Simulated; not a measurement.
The system is BiBrO.

```xyz
6
Lattice="3.9160 0.0000 0.0000 0.0000 3.9160 0.0000 0.0000 0.0000 8.0770" Properties=species:S:1:pos:R:3 pbc="T T T"
Bi    1.9580    0.0000    6.8331
Bi    0.0000    1.9580    1.2439
Br    1.9580    0.0000    2.8027
Br    0.0000    1.9580    5.2743
O     1.9580    1.9580    0.0000
O     0.0000    0.0000    0.0000
```

Base run:

| Quantity | Value |
| --- | --- |
| Program | unnamed code |
| Functional | PBEsol |
| Potentials or basis | all-electron LAPW, scalar-relativistic |
| Cutoff | 297 eV |
| Density cutoff | 1186 eV |
| Basis error allowed | 0.002 eV/atom |
| k mesh | 7 × 7 × 4 |
| Occupations | fermi-dirac, width 0.05 eV |
| Spin | no spin polarisation |

Its results: band gap on the k mesh 2.08 eV, indirect (least direct gap 2.27 eV); pressure 0.0 GPa; largest force 0.158 eV/Å.

The run is repeated on the same cell with these changes: functional from PBEsol to LDA. What comes out?

Band gap on the k mesh 2.05 eV, indirect (least direct gap 2.22 eV); pressure -2.6 GPa; largest force 0.192 eV/Å.

LDA binds more tightly than PBEsol, so the same cell stands under less pressure.

Caveats: spin-orbit coupling is left out, which as a rule narrows the gap of such compounds by several tenths of an eV.

Not every run made on this cell is shown here.

Wall time of the runs with 6 atoms in the input: LDA band structure, 39 s; PBEsol band structure, 40 s. They ran on 4 threads of Intel Xeon Platinum 8375C (Ice Lake). Launch command: `dft run input.yaml --threads 4 --pin off --max-ram 12288MiB --backend cpu --events-out ev --progress --plain --runs-dir out`. Each time covers all that its run computed. The hosts were shared with other jobs. The program was a development build.
